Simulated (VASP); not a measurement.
# Al7Au8 (a cell with a defect) in VASP: further runs

The runs below take Al7Au8 (a cell with a defect) through single point, with PBE.

All numbers are computed with VASP 6.6.1; they aren't measurements. Logs are shortened: lines on timing, memory, paths and dates and some standing lists are left out, and cuts for length are marked.

## (1) The structure

The cell holds a defect, 15 atoms: a = 6.337 Å, b = 6.592 Å, c = 6.263 Å, α = 90.00°, β = 93.14°, γ = 90.00°.

## (2) Single point, PBE

Contents of INCAR:

```
PREC = Accurate ; ENCUT = 520
EDIFF = 1E-6 ; ISMEAR = -1
SIGMA = 0.05 ; LREAL = Auto
LASPH = T ; NELM = 100
ALGO = Fast ; ISIF = 2
LWAVE = F ; LCHARG = F
GGA = PE ; NBANDS = 68
```

Contents of KPOINTS:

```
Automatic mesh
0
Gamma
  2 2 2
```

Contents of POSCAR:

```
Al7Au8
1.0
    6.3368230000      0.0000000000      0.0000000000
    0.0000000000      6.5916900000      0.0000000000
   -0.3430700000      0.0000000000      6.2537480000
Al Au
7 8
Direct
    0.3105391832      0.1195564415      0.9202286373
    0.6898094731      0.3858403535      0.1074606780
    0.8260920089      0.1181627170      0.5256706858
    0.1773974617      0.3719126658      0.4432311631
    0.6788549734      0.8641779271      0.0904270527
    0.8270625301      0.6428623009      0.5338964730
    0.2933373121      0.6403102998      0.8469922357
    0.4638005654      0.1177481041      0.3057075533
    0.5370826555      0.3660216121      0.7070502361
    0.0076195497      0.1082393134      0.1918347206
    0.9874819669      0.3709889270      0.8061370557
    0.4584228695      0.6343477924      0.3139143119
    0.5339057640      0.8959265378      0.6974970849
    0.0173234270      0.6458671448      0.1892922452
    0.9866938733      0.8887429476      0.8085855074
```

Potentials or basis: VASP PAW PBE potentials, release 64 (Al, Au).

Command:

```
$ cat potpaw_PBE.64/Al/POTCAR potpaw_PBE.64/Au/POTCAR > POTCAR
$ mpirun -np 1 vasp_std > vasp.out
```

OUTCAR:

```text
PREC = Accurate
   ENCUT = 520
   EDIFF = 1E-6
   ISMEAR = -1
   LREAL = Auto
   LASPH = T
   NELM = 100
   ISIF = 2
   GGA = PE

 ion  position               nearest neighbor table
   1  0.311  0.120  0.920-  13 2.52   8 2.55   9 2.59  15 2.62  10 2.63  11 2.70   5 3.02   2 3.15
                             7 3.19
   2  0.690  0.386  0.107-  12 2.59   8 2.63   9 2.64  14 2.72  11 2.74  10 2.75   1 3.15   5 3.16
                             3 3.24   6 3.24
   3  0.826  0.118  0.526-  10 2.44  15 2.50  11 2.59   8 2.61  13 2.64   9 2.75   4 2.85   6 3.13
                             2 3.24   5 3.29
   4  0.177  0.372  0.443-  10 2.54  14 2.58  11 2.63  12 2.64   8 2.65   9 2.74   3 2.85   6 2.93
                             7 3.14
   5  0.679  0.864  0.090-  12 2.53   8 2.58  13 2.59  14 2.63  10 2.68  15 2.71   1 3.02   2 3.16
                             7 3.17   6 3.23   3 3.29
   6  0.827  0.643  0.534-  14 2.53  15 2.53  11 2.64  12 2.65  13 2.74   9 2.85   4 2.93   3 3.13
                             5 3.23   2 3.24
   7  0.293  0.640  0.847-  13 2.49  15 2.54   9 2.56  11 2.63  14 2.84  12 3.05   4 3.14   5 3.17
                             1 3.19
   8  0.464  0.118  0.306-   1 2.55   5 2.58   3 2.61   2 2.63   4 2.65  13 2.87  10 2.94   9 3.01
                            12 3.19  12 3.41  10 3.56
   9  0.537  0.366  0.707-   7 2.56   1 2.59   2 2.64   4 2.74   3 2.75   6 2.85  11 2.89   8 3.01
                            12 3.05  13 3.10  13 3.49  11 3.57
  10  0.008  0.108  0.192-   3 2.44   4 2.54   1 2.63   5 2.68   2 2.75  15 2.80   8 2.94  11 2.97
                            14 3.05  14 3.54   8 3.56
  11  0.987  0.371  0.806-   3 2.59   4 2.63   7 2.63   6 2.64   1 2.70   2 2.74   9 2.89  10 2.97
                            14 3.00  15 3.18  15 3.41   9 3.57
  12  0.458  0.634  0.314-   5 2.53   2 2.59   4 2.64   6 2.65  14 2.86  13 2.97   9 3.05   7 3.05
                             8 3.19   8 3.41
  13  0.534  0.896  0.697-   7 2.49   1 2.52   5 2.59   3 2.64   6 2.74   8 2.87  15 2.92  12 2.97
                             9 3.10   9 3.49  15 3.57
  14  0.017  0.646  0.189-   6 2.53   4 2.58   5 2.63   2 2.72   7 2.84  12 2.86  15 2.87  11 3.00
                            10 3.05  10 3.54
  15  0.987  0.889  0.809-   3 2.50   6 2.53   7 2.54   1 2.62   5 2.71  10 2.80  14 2.87  13 2.92
                            11 3.18  11 3.41  13 3.57

  LATTYP: Found a simple monoclinic cell.
 ALAT       =     6.2631510498
 B/A-ratio  =     1.0524558561
 C/A-ratio  =     1.0117627612
 COS(beta)  =    -0.0547759422

  Lattice vectors:

 A1 = (  -0.3430700000,   0.0000000000,   6.2537480000)
 A2 = (   0.0000000000,  -6.5916900000,   0.0000000000)
 A3 = (   6.3368230000,   0.0000000000,   0.0000000000)

Analysis of symmetry for initial positions (statically):
=====================================================================
 Subroutine PRICEL returns:
 Original cell was already a primitive cell.

 Routine SETGRP: Setting up the symmetry group for a
 simple monoclinic supercell.

 Subroutine GETGRP returns: Found  1 space group operations
 (whereof  1 operations were pure point group operations)
 out of a pool of  4 trial point group operations.

The static configuration has the point symmetry C_1 .

Analysis of symmetry for dynamics (positions and initial velocities):
=====================================================================
 Subroutine PRICEL returns:
 Original cell was already a primitive cell.

 Routine SETGRP: Setting up the symmetry group for a
 simple monoclinic supercell.

 Subroutine GETGRP returns: Found  1 space group operations
 (whereof  1 operations were pure point group operations)
 out of a pool of  4 trial point group operations.

The dynamic configuration has the point symmetry C_1 .

 Subroutine INISYM returns: Found  1 space group operations
 (whereof  1 operations are pure point group operations),
 and found     1 'primitive' translations

----------------------------------------------------------------------------------------

                                     Primitive cell

  volume of cell :     261.2214

  direct lattice vectors                    reciprocal lattice vectors
     6.336823000  0.000000000  0.000000000     0.157807785  0.000000000  0.008657067
     0.000000000  6.591690000  0.000000000     0.000000000  0.151706163  0.000000000
    -0.343070000  0.000000000  6.253748000     0.000000000  0.000000000  0.159904109

  length of vectors
     6.336823000  6.591690000  6.263151050     0.158045062  0.151706163  0.159904109

  position of ions in fractional coordinates (direct lattice)
     0.310539183  0.119556442  0.920228637
     0.689809473  0.385840354  0.107460678
     0.826092009  0.118162717  0.525670686
     0.177397462  0.371912666  0.443231163
     0.678854973  0.864177927  0.090427053
     0.827062530  0.642862301  0.533896473
     0.293337312  0.640310300  0.846992236
     0.463800565  0.117748104  0.305707553
     0.537082656  0.366021612  0.707050236
     0.007619550  0.108239313  0.191834721
     0.987481967  0.370988927  0.806137056
     0.458422869  0.634347792  0.313914312
     0.533905764  0.895926538  0.697497085
     0.017323427  0.645867145  0.189292245
     0.986693873  0.888742948  0.808585507

  ion indices of the primitive-cell ions
   primitive index   ion index
                 1           1
                 2           2
                 3           3
                 4           4
                 5           5
                 6           6
                 7           7
                 8           8
                 9           9
                10          10
                11          11
                12          12
                13          13
                14          14
                15          15

----------------------------------------------------------------------------------------

 KPOINTS: Automatic mesh

Automatic generation of k-mesh.
 Grid dimensions read from file:
 generate k-points for:    2    2    2

 Generating k-lattice:

  Cartesian coordinates                     Fractional coordinates (reciprocal lattice)
     0.078903892  0.000000000  0.004328534     0.500000000  0.000000000  0.000000000
     0.000000000  0.075853082  0.000000000     0.000000000  0.500000000  0.000000000
     0.000000000  0.000000000  0.079952054     0.000000000  0.000000000  0.500000000

  Length of vectors
     0.079022531  0.075853082  0.079952054

  Shift w.r.t. Gamma in fractional coordinates (k-lattice)
     0.000000000  0.000000000  0.000000000

 Subroutine IBZKPT returns following result:
 ===========================================

 Found      8 irreducible k-points:

 Following reciprocal coordinates:
            Coordinates               Weight
  0.000000  0.000000  0.000000      1.000000
  0.500000  0.000000 -0.000000      1.000000
  0.000000  0.500000  0.000000      1.000000
  0.500000  0.500000 -0.000000      1.000000
  0.000000  0.000000  0.500000      1.000000
  0.500000  0.000000  0.500000      1.000000
  0.000000  0.500000  0.500000      1.000000
  0.500000  0.500000  0.500000      1.000000
   k-points           NKPTS =      8   k-points in BZ     NKDIM =      8   number of bands    NBANDS=     68
   number of dos      NEDOS =    301   number of ions     NIONS =     15
   total plane-waves  NPLWV = 115200
   dimension x,y,z NGX =    48 NGY =   50 NGZ =   48
   dimension x,y,z NGXF=    96 NGYF=  100 NGZF=   96
   ions per type =               7   8
   NGX,Y,Z   is equivalent  to a cutoff of  12.59, 12.61, 12.74 a.u.
   NGXF,Y,Z  is equivalent  to a cutoff of  25.19, 25.22, 25.48 a.u.
 SYSTEM =  unknown system
   PREC   = accura    normal or accurate (medium, high low for compatibility)
   ISTART =      0    job   : 0-new  1-cont  2-samecut
   ICHARG =      2    charge: 1-file 2-atom 10-const
   ISPIN  =      1    spin polarized calculation?
   LNONCOLLINEAR =      F non collinear calculations
   LSORBIT =      F    spin-orbit coupling
   LASPH  =      T    aspherical Exc in radial PAW
   ENCUT  =  520.0 eV  38.22 Ry    6.18 a.u.  11.78 12.26 11.65*2*pi/ulx,y,z
   NELM   =    100;   NELMIN=  2; NELMDL= -5     # of ELM steps
   EDIFF  = 0.1E-05   stopping-criterion for ELM
   LREAL  =      T    real-space projection
   EDIFFG = 0.1E-04   stopping-criterion for IOM
   NSW    =      0    number of steps for IOM
   IBRION =     -1    ionic relax: 0-MD 1-quasi-New 2-CG
   NFREE  =      0    steps in history (QN), initial steepest desc. (CG)
   ISIF   =      2    stress and relaxation
   ISYM   =      2    0-nonsym 1-usesym 2-fastsym
   POTIM  = 0.5000    time-step for ionic-motion
   TEBEG  =    0.0;   TEEND  =   0.0 temperature during run
   PSTRESS=    0.0 pullay stress
   NELECT =     109.0000    total number of electrons
   NUPDOWN=      -1.0000    fix difference up-down
   EMIN   =  10.00;   EMAX   =-10.00  energy-range for DOS
   EFERMI =   0.00;   METHOD = LEGACY
   ISMEAR =    -1;   SIGMA  =   0.05  broadening in eV -4-tet -1-fermi 0-gaus
   EFERMI_NEDOS =   21; number of points for ismear=-14 and -15
   IALGO  =     68    algorithm
   IMIX   =      4    mixing-type and parameters
     AMIX     =   0.40;   BMIX     =  1.00
     AMIX_MAG =   1.60;   BMIX_MAG =  1.00
  volume/ion in A,a.u.               =      17.41       117.52
  Fermi-wavevector in a.u.,A,eV,Ry     =   1.223341  2.311779 20.361968  1.496562
  Thomas-Fermi vector in A             =   2.358455
   LORBIT       =      0    0 simple, 1 ext, 2 COOP (PROOUT), +10 PAW based schemes
   GGA     = PE    functional components
   LHFCALC =     F    Hartree Fock is set to
   AEXX    =    0.0000 exact exchange contribution
   IVDW    =     0    specifies the selected vdW correction
   LEPSILON=     F    determine dielectric tensor
   LRPA    =     F    only Hartree local field effects (RPA)
 non-spin polarized calculation
 RMM-DIIS sequential band-by-band and
  energy-cutoff  :      520.00
  volume of cell :      261.22
 maximum number of plane-waves:      7054
 NGX is ok and might be reduce to    48
   NGX = 23   NGY = 25   NGZ = 23

 number of electron     108.9999997 magnetization

 Free energy of the ion-electron system (eV)
  ---------------------------------------------------
  ext. energy  EPLUGINS =         0.00000000
  ---------------------------------------------------
  free energy    TOTEN  =       -56.78519822 eV

  energy without entropy =      -56.74193453  energy(sigma->0) =      -56.76356638

 E-fermi :   8.6832     XC(G=0): -11.2674

 val. band max:        8.6730517073   @ k =   0.0000   0.5000   0.0000
 cond. band min:       8.7432237340   @ k =   0.0000   0.5000   0.5000
 fundamental gap:      0.0701720268
 Fermi energy:         8.6832080485

 k-point     1 :       0.0000    0.0000    0.0000
  band No.  band energies     occupation
      1      -2.0833      2.00000
      2       0.5367      2.00000
      3       0.6025      2.00000
      4       0.8523      2.00000
      5       0.9475      2.00000
      6       1.0804      2.00000
[... 58 lines left out ...]
     65      12.2029      0.00000
     66      12.6755      0.00000

 k-point     2 :       0.5000    0.0000   -0.0000
  band No.  band energies     occupation
      1      -1.2530      2.00000
      2      -0.8962      2.00000
      3       0.9196      2.00000
      4       1.0191      2.00000
      5       1.2019      2.00000
      6       1.2833      2.00000
[... 472 lines left out ...]
     65      11.2658      0.00000
     66      11.6749      0.00000
 [bands above 66 left out]

------------------------ aborting loop because EDIFF is reached ----------------------------------------

  FORCE on cell =-STRESS in cart. coord.  units (eV):
  Direction    XX          YY          ZZ          XY          YZ          ZX
  --------------------------------------------------------------------------------------
  -------------------------------------------------------------------------------------
  Total        8.3767341      9.4067010      7.6798910      0.1704200      0.1986973     -4.8255794
  in kB       51.3779276     57.6951349     47.1039046      1.0452557      1.2186918    -29.5972474
  external PRESSURE =      52.0589890 kB  Pullay stress =       0.0000000 kB

 VOLUME and BASIS-vectors are now :
 -----------------------------------------------------------------------------
  energy-cutoff  :      520.00
  volume of cell :      261.22
      direct lattice vectors                 reciprocal lattice vectors
     6.336823000  0.000000000  0.000000000     0.157807785  0.000000000  0.008657067
     0.000000000  6.591690000  0.000000000     0.000000000  0.151706163  0.000000000
    -0.343070000  0.000000000  6.253748000     0.000000000  0.000000000  0.159904109

 POSITION                                       TOTAL-FORCE (eV/Angst)
 -----------------------------------------------------------------------------------
      1.65213      0.78808      5.75488         0.006975      0.002543     -0.058349
      4.33433      2.54334      0.67203         0.004242     -0.026448     -0.045486
      5.05446      0.77889      3.28741        -0.033478     -0.049588     -0.033640
      0.97208      2.45153      2.77186        -0.009968      0.066200      0.042506
      4.27076      5.69639      0.56551         0.037303      0.096211     -0.051054
      5.05779      4.23755      3.33885        -0.002168      0.025322     -0.048924
      1.56825      4.22073      5.29688         0.132613     -0.089286      0.710645
      2.83414      0.77616      1.91182        -0.041006      0.018766     -0.043467
      3.16083      2.41270      4.42171        -0.018584      0.024439     -0.085435
     -0.01753      0.71348      1.19969         0.023312      0.037145     -0.025862
      5.98094      2.44544      5.04138        -0.032812      0.006563     -0.056136
      2.79725      4.18142      1.96314        -0.008999      0.015384     -0.144484
      3.14398      5.90567      4.36197        -0.070178     -0.080878     -0.071961
      0.04484      4.25736      1.18379        -0.018922     -0.019764     -0.046011
      5.97510      5.85832      5.05669         0.031670     -0.026609     -0.042343
 -----------------------------------------------------------------------------------
    total drift:                                0.001577      0.007419     -0.000237

  FREE ENERGIE OF THE ION-ELECTRON SYSTEM (eV)
  ---------------------------------------------------
  free  energy   TOTEN  =       -56.7851982222 eV

  energy  without entropy=      -56.7419345302  energy(sigma->0) =      -56.76356638
```

Wall time 2.2 min (1 thread of AMD EPYC 9R45 (Zen 5), shared host); peak memory 0.34 GiB.

What came out:

| Item | Value |
| --- | --- |
| Free energy | -56.7852 eV |
| Pressure | 5.2 GPa |
| Largest force | 0.728 eV/Å |
| Band gap on the k mesh | none (metal or under the smearing width) |

Forces on the atoms (eV/Å):
```
Al   0.007  0.003 -0.058
Al   0.004 -0.026 -0.045
Al  -0.033 -0.050 -0.034
Al  -0.010  0.066  0.043
Al   0.037  0.096 -0.051
Al  -0.002  0.025 -0.049
Al   0.133 -0.089  0.711
Au  -0.041  0.019 -0.043
Au  -0.019  0.024 -0.085
Au   0.023  0.037 -0.026
Au  -0.033  0.007 -0.056
Au  -0.009  0.015 -0.144
Au  -0.070 -0.081 -0.072
Au  -0.019 -0.020 -0.046
Au   0.032 -0.027 -0.042
```

Caveat: the k mesh is coarse (spacing up to 0.50 Å⁻¹), so the values aren't converged. The run has no spin-orbit coupling, so splittings on Au are missing.

## (3) Single point, PBE

Contents of INCAR:

```
ALGO = Normal
EDIFF = 1E-7
ENCUT = 520
GGA = PE
ISIF = 2
ISMEAR = -1
LASPH = True
LCHARG = False
LREAL = Auto
LWAVE = False
NBANDS = 68
NELM = 60
PREC = Accurate
SIGMA = 0.05
```

Contents of KPOINTS:

```
k-points
0
Gamma
  2 2 2
```

Contents of POSCAR:

```
Al7Au8
1.0
    6.3368230000      0.0000000000      0.0000000000
    0.0000000000      6.5916900000      0.0000000000
   -0.3430700000      0.0000000000      6.2537480000
Al Au
7 8
Direct
    0.3162396331      0.1259370510      0.9144652135
    0.6909835698      0.3751881536      0.0977805630
    0.8237444515      0.1027505844      0.5425650346
    0.1780720896      0.3751673698      0.4540102991
    0.6813459641      0.8751007708      0.0784964473
    0.8238092536      0.6475368229      0.5426222803
    0.3160534031      0.6244014813      0.9141967345
    0.4649267222      0.1197145193      0.3038777706
    0.5368288613      0.3751735898      0.6951947856
    0.0095816978      0.1102078526      0.2008788969
    0.9917183702      0.3750080784      0.8106589840
    0.4648084382      0.6306537474      0.3037479284
    0.5076106964      0.8751908843      0.6877171898
    0.0095371550      0.6400513374      0.2008110976
    1.0031170968      0.8752109095      0.8197962246
```

Potentials or basis: VASP PAW PBE potentials, release 64 (Al, Au).

Command:

```
$ cat potpaw_PBE.64/Al/POTCAR potpaw_PBE.64/Au/POTCAR > POTCAR
$ mpirun -np 1 vasp_std > vasp.out
```

It took 2.3 min on 1 thread of AMD EPYC 9R45 (Zen 5), shared host; peak memory 0.34 GiB.

The run converged. Its results:

| Property | Result |
| --- | --- |
| Free energy | -57.0651 eV |
| Pressure | 4.6 GPa |
| Largest force | 0.018 eV/Å |
| Band gap on the k mesh | none (metal or under the smearing width) |

Forces on the atoms (eV/Å):
```
Al  -0.007  0.006  0.000
Al  -0.002  0.002 -0.011
Al   0.005 -0.002  0.002
Al   0.015  0.001 -0.006
Al   0.006  0.003  0.007
Al   0.003 -0.003  0.002
Al  -0.005 -0.011  0.007
Au  -0.001  0.002 -0.013
Au  -0.002  0.001  0.001
Au  -0.004  0.005  0.003
Au   0.000  0.004  0.006
Au  -0.001 -0.004 -0.008
Au  -0.004  0.001 -0.009
Au  -0.002 -0.006  0.002
Au  -0.001  0.001  0.018
```

Stress tensor (GPa, compression positive):
```
 3.29  0.00 -2.64
 0.00  4.81  0.00
-2.64  0.00  5.65
```

Levels at points of the mesh, in eV from the Fermi level:
| k point | band 51 | band 52 | band 53 | band 54 | band 55 | band 56 | band 57 | band 58 |
| --- | --- | --- | --- | --- | --- | --- | --- | --- |
| (0.00, 0.00, 0.00) | -1.62 | -1.55 | -1.32 | -1.14 | -1.12 | -0.83 | -0.37 | -0.21 |
| (0.50, 0.00, 0.00) | -1.51 | -1.18 | -0.87 | -0.64 | -0.08 | 0.43 | 1.34 | 1.44 |
| (0.00, 0.50, 0.00) | -1.12 | -0.83 | -0.68 | -0.55 | -0.45 | -0.19 | 0.01 | 0.04 |
| (0.50, 0.50, 0.00) | -1.78 | -1.54 | 0.30 | 0.52 | 0.61 | 0.80 | 1.09 | 1.27 |
| (0.00, 0.00, 0.50) | -1.47 | -1.43 | -1.26 | -1.02 | -0.54 | -0.46 | 0.01 | 0.33 |
| (0.50, 0.00, 0.50) | -2.49 | -2.31 | -0.76 | -0.10 | 0.28 | 1.52 | 1.81 | 2.35 |
| (0.00, 0.50, 0.50) | -2.20 | -1.95 | -0.24 | -0.14 | 0.06 | 0.26 | 1.69 | 1.70 |
| (0.50, 0.50, 0.50) | 0.43 | 0.43 | 0.72 | 0.79 | 1.39 | 1.58 | 1.65 | 1.66 |

Caveat: the k mesh is coarse (spacing up to 0.50 Å⁻¹), so the values aren't converged.
